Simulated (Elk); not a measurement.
**AgCl: functional and spin–orbit coupling in an all-electron code**

```
CELL_PARAMETERS angstrom
3.92688 0.00000 0.00000
0.00000 4.00305 0.00000
-0.54915 0.00000 5.57242
ATOMIC_POSITIONS crystal
Ag 0.18402 0.25000 0.21808
Ag 0.81598 0.75000 0.78192
Cl 0.70766 0.75000 0.26256
Cl 0.29234 0.25000 0.73744
```

Atoms are numbered in the order listed.

Structure from Materials Project entry mp-570687 (possibly hypothetical), not relaxed further.

Method: Elk 11.2.3 with local patches, DFT, PBE, all-electron APW+lo, Dirac cores, scalar-relativistic bands.

Numerical set-up: a Γ-centred 6×6×5 k mesh, Fermi–Dirac smearing of 0.0136 eV, R·Kmax = 8 on the mean sphere radius, lmax = 10, no spin polarisation; local orbitals for empty d or f shells were added to the species files; no run of a second program bears this one out, and levels, gaps and moments can depend on Elk's basis and start.

Sphere radii are held at Ag 2.60, Cl 2.20 bohr in all runs.

```
                      run  gap on the k mesh (eV)  sphere charge Ag1 (e)  sphere charge Cl3 (e)
               base (PBE)                    0.85                 45.751                 15.626
   spin-orbit coupling on                    0.83                 45.751                 15.626
TB-mBJ exchange potential                    2.93                 45.757                 15.867
```

TB-mBJ is a potential without an energy functional, made for band gaps.

Time and hardware: 3 timed runs behind this (inputs of 4 atoms) took 4 to 11 min of wall time each, on one thread of Arm Neoverse V1. Launch command: `OMP_NUM_THREADS=1 elk`. The hosts were shared with other jobs.
